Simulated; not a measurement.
Runs of the program on MgNi3C. The structure is cubic, space group Pm-3m (No. 221). The conventional cell has a = 3.809 Å, b = 3.809 Å, c = 3.809 Å, α = 90.00°, β = 90.00°, γ = 90.00°. Ni (site symmetry 4/mmm) is surrounded by 2 C at 1.90 Å. Around Mg (site symmetry m-3m) lie 12 Ni at 2.69 Å. C (site symmetry m-3m) has 6 Ni at 1.90 Å as nearest neighbours.

```tsv
level	U	hubbard projectors	double counting	gap on the mesh (eV)	pressure (GPa)	moment (μB)	relaxed volume (Å³/atom)
PBEsol+U	Ni d U = 8 eV	ortho-atomic (the default)	fll (the default)	none	0.0	0.00	10.72
PBEsol	-	-	-	none	0.0	0.00	(a)
PBEsol+U	Ni d U = 2 eV	ortho-atomic (the default)	fll (the default)	none	0.0	0.00	10.71
PBEsol+U	Ni d U = 4 eV	ortho-atomic (the default)	fll (the default)	none	0.0	0.00	10.70
PBEsol+U	Ni d U = 1 eV	ortho-atomic (the default)	fll (the default)	none	0.0	0.00	10.72
```

Alike in all rows: task relaxation of cell and atoms; potentials or basis built-in PAW; spin collinear, ferromagnetic start; cell relaxed; k mesh 7 × 7 × 7; cutoff (eV) 420; smearing fermi-dirac 0.05 eV.

**Question.** Fill in the values left out.

**Answer.** (a) 10.74.

Caveats: the plane-wave basis is chosen anew once the cell has moved, so the energies of steps on either side of that aren't comparable; the PAW data sets come from PBE, with cores solved anew for the run's functional, which leaves a small shift of forces and pressure; the starting moments weren't kept; the magnetic or orbital state may not be the lowest (some runs); the U is typed as a test and isn't derived for this compound (some runs).

A gap of «none» marks a metal or a gap under the smearing width.

Wall-clock times with 5 atoms in the input: PBEsol cell relaxation, 19 s; PBEsol+U cell relaxation (4 runs), 26 to 62 s each. They ran on 2 threads of AMD EPYC 7R43 (Zen 3). Launch command: `dft run input.yaml --threads 2 --pin off --max-ram 5632MiB --backend cpu --events-out ev --progress --plain --runs-dir out`. The times give a sense of scale, and aren't a controlled comparison. The hosts were shared with other jobs. The program was a development build.
